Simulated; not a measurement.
**CsHF$_{2}$: where the heat goes in a short trajectory**

Computed with an electronic-structure code, DFT PBE, scalar-relativistic, plane waves, PAW. The runs took a 420 eV cutoff, a shifted (0.5, 0.5, 0.5 steps) 2×2×2 mesh and Fermi–Dirac smearing (0.069 eV). The mesh is coarse. No spin polarisation.

16 atoms start on the lattice sites below (V = 296.4 Å³, 1.02 times the source cell's; static pressure 1.05 GPa, largest force component 0.01 eV/Å) with velocities drawn for 800 K; Langevin thermostat aiming at the same temperature, fixed cell, 100 steps of 0.25 fs.

```
CELL_PARAMETERS angstrom
6.15308 0.00000 0.00000
0.00000 6.15308 0.00000
0.00000 0.00000 7.82916
ATOMIC_POSITIONS crystal
Cs 0.00000 0.00000 0.75000
Cs 0.50000 0.50000 0.25000
Cs 0.00000 0.00000 0.25000
Cs 0.50000 0.50000 0.75000
H 0.00000 0.50000 0.00000
H 0.50000 0.00000 0.50000
H 0.50000 0.00000 0.00000
H 0.00000 0.50000 0.50000
F 0.36801 0.86801 0.50000
F 0.86801 0.36801 0.00000
F 0.13199 0.36801 0.50000
F 0.63199 0.86801 0.00000
F 0.13199 0.63199 0.00000
F 0.63199 0.13199 0.50000
F 0.36801 0.13199 0.00000
F 0.86801 0.63199 0.50000
```

| t (fs) | T (K) | kinetic energy (meV/atom) | potential energy over the first frame (meV/atom) | P with the kinetic part (GPa) |
| --- | --- | --- | --- | --- |
| 0.0 | 750 | 96.9 | 0.0 | 1.60 |
| 1.8 | 712 | 92.0 | 3.1 | 1.64 |
| 3.5 | 608 | 78.6 | 10.4 | 1.65 |
| 5.2 | 528 | 68.2 | 17.0 | 1.64 |
| 7.0 | 528 | 68.2 | 19.4 | 1.67 |
| 8.8 | 583 | 75.4 | 17.9 | 1.71 |
| 10.5 | 621 | 80.2 | 14.4 | 1.76 |
| 12.2 | 667 | 86.2 | 12.3 | 1.83 |
| 14.0 | 639 | 82.6 | 13.8 | 1.78 |
| 15.8 | 620 | 80.2 | 18.3 | 1.67 |
| 17.5 | 598 | 77.4 | 23.8 | 1.50 |
| 19.2 | 604 | 78.0 | 26.5 | 1.40 |
| 21.0 | 634 | 82.0 | 25.0 | 1.40 |
| 22.8 | 694 | 89.7 | 21.1 | 1.51 |
| 24.5 | 765 | 98.9 | 17.8 | 1.67 |

T counts 3N degrees of freedom. Means over every step of the second half, not only the rows shown: T = 654 K, kinetic energy 84.5 meV/atom, potential energy 20.5 meV/atom, P = 1.58 GPa.

Q: Does the potential energy follow equipartition for harmonic vibrations?

A: In a harmonic crystal each vibration holds as much potential as kinetic energy on average; T is counted on all 3N degrees of freedom here, and the thermostat also drives the centre of mass, which has no potential energy, so the share is (N − 1)/N of the kinetic energy, 79.2 meV/atom. The run has 20.5, a ratio of 0.26. The deficit can mean that slow modes haven't yet taken up their share, that the thermostat is still feeding kinetic energy, or that the atoms found a lower arrangement than the start. So short a run gives a rough mean. T is still well under the temperature that the thermostat aims for.

Q: Split the rise of pressure into the kinetic part and the rest. Can a thermal Grüneisen parameter be estimated?

A: The program counts the kinetic part as N k_B T/V = 0.49 GPa. The pressure lies 0.53 GPa over the static one in all, so the forces add 0.05 GPa. The potential energy lies far under its harmonic share, so slow or unstable modes may dominate and no γ is drawn.

Wall times with 16 atoms in the input: PBE single point, 1.2 s; PBE dynamics run, 74 s. They ran on 4 threads (processor not recorded). Launch command: `dft run input.yaml --threads 4 --pin off --max-ram 5120MiB --backend cpu --events-out ev --progress --plain --runs-dir out`. The times give a sense of scale, and aren't a controlled comparison. The program was a development build.
